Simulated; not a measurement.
## Calculated ²³Na NMR of the central transition for NaBH4

Cell: a Materials Project structure (computed, not necessarily an observed phase).

Space group P-42_1c (No. 114); a = 4.3191, c = 5.7569 Å.

```csv
site,Wyckoff,site symmetry,x,y,z
Na,2a,-4..,0.5000,0.5000,0.5000
B,2b,-4..,0.5000,0.5000,0.0000
H,8e,1,0.2695,0.5190,0.8784
```

One atom of each set is listed.

Level of theory: DFT, r2SCAN, plane waves and PAW, scalar-relativistic, 500 eV cutoff, Γ-centred 7×7×5 k-points, Fermi–Dirac smearing 0.02 eV.

²³Na has I = 3/2 and Q = 104.0 mb (Pyykkö 2018); at 16.4 T its Larmor frequency is ν₀ = 184.8 MHz. Only the quadrupole interaction is simulated: positions count from each site's isotropic chemical shift, and J coupling is left out, as are shift anisotropy and dipolar coupling, which fast spinning averages.

Q: What does the ²³Na spectrum (fast magic-angle spinning) show for each site?

A: 

| site | first shell | C_Q (MHz) | η | P_Q (MHz) | δ_QIS (ppm) | breadth (kHz) |
| --- | --- | --- | --- | --- | --- | --- |
| Na | 12 H at 2.40–2.62 Å | -1.31 | 0.00 | 1.31 | -1.25 | 0.495 |

δ_QIS = −(ν_Q²/30ν₀²)[I(I+1) − 3/4](1 + η²/3) × 10⁶ ppm with ν_Q = 3|C_Q|/[2I(2I−1)]; it falls as 1/B₀² in ppm, and the breadth as 1/B₀ in kHz.

An axis of threefold or higher order runs through Na, so V_zz lies along it and η is zero.

Cost: the run behind this (12 atoms in its input) needed 23 s (wall time) on one thread of Arm Neoverse V1. Launch command: `dft run input.yaml --threads 1 --pin off --max-ram 2560MiB --backend cpu --events-out ev --progress --plain --runs-dir out`. The host was shared with other jobs. The program was a development build.
